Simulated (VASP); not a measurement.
# C (Fd-3m) in VASP: notebook, part 2 of 2

VASP 6.6.1. The steps go on from the part before.

## (4) Single point, PBE (a relaxed cell with its volume scaled by 0.94)

Input file INCAR:

```
SYSTEM = C
PREC     = Accurate       ! precision mode
ENCUT    = 700            ! plane-wave cutoff, eV
EDIFF    = 1E-7           ! SCF threshold, eV
ISMEAR   = 0              ! smearing method
SIGMA    = 0.02           ! smearing width, eV
LREAL    = .FALSE.        ! projectors in reciprocal space
LASPH    = .TRUE.         ! aspherical terms in the spheres
NELM     = 60             ! most SCF steps
ALGO     = Normal         ! electronic algorithm
ISIF     = 2              ! what is computed and relaxed
LWAVE    = .FALSE.        ! write WAVECAR
LCHARG   = .FALSE.        ! write CHGCAR
GGA      = PE             ! functional
```

Input file KPOINTS:

```
regular mesh
0
G
  14 14 14
  0 0 0
```

Input file POSCAR:

```
C                                       
1.0
    0.0000000000      1.7490007704      1.7490007704
    1.7490007704      0.0000000000      1.7490007704
    1.7490007704      1.7490007704      0.0000000000
  C             
     2
Direct
     0.0000000000000000    0.0000000000000000    0.0000000000000000
     0.2500000000000000    0.2500000000000000    0.2500000000000000
```

Potentials or basis: VASP PAW PBE potentials, release 64 (C).

Started as:

```
$ cat potpaw_PBE.64/C/POTCAR > POTCAR
$ mpirun -np 1 vasp_std > vasp.out
```

OUTCAR:

```text
SYSTEM = C
   PREC = Accurate
   ENCUT = 700
   EDIFF = 1E-7
   ISMEAR = 0
   LREAL = .FALSE.
   LASPH = .TRUE.
   NELM = 60
   ISIF = 2
   GGA = PE

 ion  position               nearest neighbor table
   1  0.000  0.000  0.000-   2 1.51   2 1.51   2 1.51   2 1.51
   2  0.250  0.250  0.250-   1 1.51   1 1.51   1 1.51   1 1.51

  LATTYP: Found a face centered cubic cell.
 ALAT       =     3.4980015408

  Lattice vectors:

 A1 = (   0.0000000000,   1.7490007704,   1.7490007704)
 A2 = (   1.7490007704,   0.0000000000,   1.7490007704)
 A3 = (   1.7490007704,   1.7490007704,   0.0000000000)

Analysis of symmetry for initial positions (statically):
=====================================================================
 Subroutine PRICEL returns:
 Original cell was already a primitive cell.

 Routine SETGRP: Setting up the symmetry group for a
 face centered cubic supercell.

 Subroutine GETGRP returns: Found 48 space group operations
 (whereof 24 operations were pure point group operations)
 out of a pool of 48 trial point group operations.

[... 170 lines left out ...]
 fundamental gap:      4.2630391519
 Fermi energy:        10.8042952692

 k-point     1 :       0.0000    0.0000    0.0000
  band No.  band energies     occupation
      1     -11.6868      2.00000
      2      10.5889      2.00000
      3      10.5889      2.00000
      4      10.5889      2.00000
      5      16.3409      0.00000
      6      16.3409      0.00000
      7      16.3409      0.00000
      8      25.2839      0.00000
[... 243 lines left out ...]
 k-point    24 :       0.2857    0.1429    0.0000
  band No.  band energies     occupation
      1      -9.5513      2.00000
      2       4.3181      2.00000
      3       7.0686      2.00000
      4       7.9020      2.00000
      5      16.7132      0.00000
      6      21.0910      0.00000
      7      21.0977      0.00000
      8      23.5573      0.00000

 [... further k-points ...]

------------------------ aborting loop because EDIFF is reached ----------------------------------------

  FORCE on cell =-STRESS in cart. coord.  units (eV):
  Direction    XX          YY          ZZ          XY          YZ          ZX
  --------------------------------------------------------------------------------------
  -------------------------------------------------------------------------------------
  Total        2.0171225      2.0171225      2.0171225     -0.0000000      0.0000000     -0.0000000
  in kB      302.0249824    302.0249824    302.0249824     -0.0000000      0.0000000     -0.0000000
  external PRESSURE =     302.0249824 kB  Pullay stress =       0.0000000 kB

 VOLUME and BASIS-vectors are now :
 -----------------------------------------------------------------------------
  energy-cutoff  :      700.00
  volume of cell :       10.70
      direct lattice vectors                 reciprocal lattice vectors
     0.000000000  1.749000770  1.749000770    -0.285877518  0.285877518  0.285877518
     1.749000770  0.000000000  1.749000770     0.285877518 -0.285877518  0.285877518
     1.749000770  1.749000770  0.000000000     0.285877518  0.285877518 -0.285877518

 POSITION                                       TOTAL-FORCE (eV/Angst)
 -----------------------------------------------------------------------------------
      0.00000      0.00000      0.00000         0.000000      0.000000      0.000000
      0.87450      0.87450      0.87450        -0.000000     -0.000000     -0.000000
 -----------------------------------------------------------------------------------
    total drift:                               -0.000000     -0.000000      0.000000

  FREE ENERGIE OF THE ION-ELECTRON SYSTEM (eV)
  ---------------------------------------------------
  free  energy   TOTEN  =       -18.1325943485 eV

  energy  without entropy=      -18.1325943485  energy(sigma->0) =      -18.13259435
```

OSZICAR:

```text
N       E                     dE             d eps       ncg     rms          rms(c)
DAV:   1     0.494493856258E+01    0.49449E+01   -0.61474E+03  1704   0.126E+03
DAV:   2    -0.187337593338E+02   -0.23679E+02   -0.22775E+02  2544   0.134E+02
DAV:   3    -0.188875910796E+02   -0.15383E+00   -0.15383E+00  1800   0.140E+01
DAV:   4    -0.188878284491E+02   -0.23737E-03   -0.23737E-03  2392   0.558E-01
DAV:   5    -0.188878285169E+02   -0.67869E-07   -0.67869E-07  1768   0.634E-03    0.597E+00
DAV:   6    -0.183215885596E+02    0.56624E+00   -0.43056E-01  1728   0.534E+00    0.359E+00
DAV:   7    -0.181312511004E+02    0.19034E+00   -0.46981E-01  1952   0.569E+00    0.856E-01
DAV:   8    -0.181325729786E+02   -0.13219E-02   -0.19002E-03  1712   0.541E-01    0.488E-02
DAV:   9    -0.181325817582E+02   -0.87795E-05   -0.13179E-04  2400   0.103E-01    0.275E-02
DAV:  10    -0.181325945283E+02   -0.12770E-04   -0.12689E-05  1728   0.428E-02    0.669E-03
DAV:  11    -0.181325943638E+02    0.16443E-06   -0.38348E-08  2264   0.228E-03    0.130E-03
DAV:  12    -0.181325943485E+02    0.15322E-07   -0.95128E-09   856   0.128E-03
   1 F= -.18132594E+02 E0= -.18132594E+02  d E =-.496202E-55
```

stdout:

```text
POSCAR found type information on POSCAR C
 POSCAR found :  1 types and       2 ions
 scaLAPACK will be used
 LDA part: xc-table for (Slater+PW92), standard interpolation
 POSCAR, INCAR and KPOINTS ok, starting setup
 FFT: planning ... GRIDC
 FFT: planning ... GRID_SOFT
 FFT: planning ... GRID
 WAVECAR not read
 entering main loop
```

It took 4.5 s on 1 thread of Intel Xeon 6975P-C (Granite Rapids), shared host; peak memory 0.13 GiB.

What came out:

```
Free energy            : -18.1326 eV
Pressure               : 30.2 GPa
Band gap on the k mesh : 4.26 eV, indirect (least direct gap 5.75 eV)
```

Caveat: the pressure on the cell as given is tens of GPa. A k mesh can miss the band edges.

## (5) Summary

```tsv
cell	gap on the mesh (eV)	pressure (GPa)
a relaxed cell with its volume scaled by 0.97	4.19	14.0
a relaxed cell with its volume scaled by 1.03	4.06	-12.2
a relaxed cell with its volume scaled by 0.94	4.26	30.2
```

Alike in all rows: task single point; level PBE; potentials or basis VASP PAW PBE potentials, release 64 (C); no spin polarisation; k mesh 14 × 14 × 14; cutoff (eV) 700; smearing gaussian 0.02 eV.

Caveats: the pressure on the cell as given is tens of GPa (some runs).

Total energies depend on the potentials used, so only differences within one code and one set of settings carry meaning.
